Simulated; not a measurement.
The system is Al2O3.

```
CELL_PARAMETERS angstrom
2.39880 1.38495 4.46271
-2.39880 1.38495 4.46271
0.00000 -2.76990 4.46271
ATOMIC_POSITIONS crystal
Al 0.69320 0.69320 0.69320
Al 0.30680 0.30680 0.30680
Al 0.50000 0.50000 0.50000
Al 0.00000 0.00000 0.00000
O 0.10797 0.39604 0.72036
O 0.27964 0.89203 0.60396
O 0.60396 0.27964 0.89203
O 0.39604 0.72036 0.10797
O 0.72036 0.10797 0.39604
O 0.89203 0.60396 0.27964
```

Measurements of this composition are mostly on another form, of space group No. 167.

Program: an electronic-structure code. Alike in all runs: task band structure; potentials or basis built-in PAW; no spin polarisation; cell as given; smearing fermi-dirac 0.05 eV.

Order these runs on this cell by their pressure, lowest first.
A. level PBEsol; k mesh 7 × 7 × 7; cutoff (eV) 420
B. level BLYP; k mesh 7 × 7 × 7; cutoff (eV) 420
C. level LDA; k mesh 7 × 7 × 7; cutoff (eV) 420
D. level r2SCAN; k mesh 5 × 5 × 5; cutoff (eV) 500

C (-3.9 GPa), D (0.8 GPa), A (2.8 GPa), B (11.6 GPa).

Caveats: the PAW data sets come from PBE, with cores solved anew for the run's functional, which leaves a small shift of forces and pressure; the potentials were made for another functional, which shifts forces and pressure (some runs).

Not every run made on this cell is shown here.

Wall times with 10 atoms in the input: LDA band structure, 5.3 s; BLYP band structure, 7.6 s; r2SCAN band structure, 12 s; PBEsol band structure, 15 s. They ran on 4 threads of Arm Neoverse V2 or Intel Xeon at 2.5 GHz (Skylake/Cascade Lake). Each time covers all that its run computed. The hosts were shared, and the program was a development build.
